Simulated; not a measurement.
ScF3 (started from an entry of an open crystallographic database) was relaxed with 5 functionals in a plane-wave code, cell and atoms free, the symmetry of the start kept (meshes: PBE 6×6×6, r2SCAN 6×6×6, PBEsol 6×6×6, LDA 6×6×6, HSE06 4×4×4). No spin polarisation and no zero-point or thermal motion.

The HSE06 result:
```cif
data_structure
_symmetry_space_group_name_H-M 'Pm-3m'
_symmetry_Int_Tables_number 221
_cell_length_a 4.0340
_cell_length_b 4.0340
_cell_length_c 4.0340
_cell_angle_alpha 90.000
_cell_angle_beta 90.000
_cell_angle_gamma 90.000
_cell_volume 65.65
loop_
_atom_site_label
_atom_site_type_symbol
_atom_site_symmetry_multiplicity
_atom_site_Wyckoff_symbol
_atom_site_fract_x
_atom_site_fract_y
_atom_site_fract_z
_atom_site_occupancy
Sc1 Sc 1 a 0.00000 0.00000 0.00000 1
F1 F 3 d 0.00000 0.00000 0.50000 1
```

Space group Pm-3m (No. 221), cubic; conventional cell a = 4.034 Å, 16.41 Å³ an atom. Around Sc lie 6 F at 2.02 Å; around F lie 2 Sc at 2.02 Å.

**Question.** How does the cell change with LDA?

**Answer.** a = 3.973 Å; the volume differs by -4.5 % from HSE06's. Around Sc lie 6 F at 1.99 Å; around F lie 2 Sc at 1.99 Å.

**Question.** How does the cell change with r2SCAN?

**Answer.** a = 4.030 Å; the volume differs by -0.3 % from HSE06's. Around Sc lie 6 F at 2.01 Å; around F lie 2 Sc at 2.01 Å.

**Question.** Held at the r2SCAN cell, what mean stress do LDA and PBE find, and does its sign point to their own minimum?

**Answer.** Yes. LDA -4.14 GPa, and its relaxed volume is -4.2 % from r2SCAN's; PBE +2.33 GPa, and its relaxed volume is +2.5 % from r2SCAN's. Compression counts positive, so a positive stress asks for a larger cell.

Wall time of the runs with 4 atoms in the input: LDA single point, 1.6 s; PBE band structure, 2.4 s; PBEsol relaxation, 6.7 s; LDA relaxation, 8.5 s; r2SCAN relaxation, 11 s; PBE relaxation, 33 s; HSE06 relaxation, 66 s. They ran on 2 threads (processor not recorded). Launch command: `dft run input.yaml --threads 2 --pin off --max-ram 2211MiB --backend cpu --events-out ev --progress --plain --runs-dir out`. Each time covers all that its run computed. The program was a development build.
